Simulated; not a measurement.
## TaCo$_{2}$ (P6_3/mmc) at 2 levels of theory

One geometry, relaxed with PBE; plane waves with PAW potentials, scalar-relativistic. Collinear spin, ending at -3.3 μB a primitive cell. Gaps are the least over mesh and band path; pressure is positive in compression.

```
CELL_PARAMETERS angstrom
4.76484 0.00000 0.00000
-2.38242 4.12647 0.00000
0.00000 0.00000 7.74300
ATOMIC_POSITIONS crystal
Ta 0.66667 0.33333 0.56496
Ta 0.33333 0.66667 0.43504
Ta 0.66667 0.33333 0.93504
Ta 0.33333 0.66667 0.06496
Co 0.16838 0.33676 0.75000
Co 0.16838 0.83162 0.75000
Co 0.83162 0.66324 0.25000
Co 0.33676 0.16838 0.25000
Co 0.66324 0.83162 0.75000
Co 0.00000 0.00000 0.50000
Co 0.83162 0.16838 0.25000
Co 0.00000 0.00000 0.00000
```

| level | cutoff (eV) | k mesh | gap (eV) | pressure (GPa) | largest moment (μB) |
| --- | --- | --- | --- | --- | --- |
| PBE | 420 | 12×12×6 | 0 | 0.0 | 0.70 |

Question: What comes out on the same cell with LDA?

Answer:
| level | cutoff (eV) | k mesh | gap (eV) | pressure (GPa) | largest moment (μB) |
| --- | --- | --- | --- | --- | --- |
| LDA | 420 | 12×12×6 | 0 | -16.6 | 0.20 |

Spin-orbit coupling matters for the bands of heavy elements and is left out.

It was relaxed from a Materials Project cell.

Cost: 3 of the runs behind this (inputs of 12 atoms) took 2.4 to 5.5 min of wall time each, on 4 threads of Intel Xeon Platinum 8259CL (Skylake/Cascade Lake). Among them: LDA single point, 3 min; PBE cell relaxation, 5.5 min. This isn't a like-for-like benchmark. The hosts were shared with other jobs. The program was a development build.
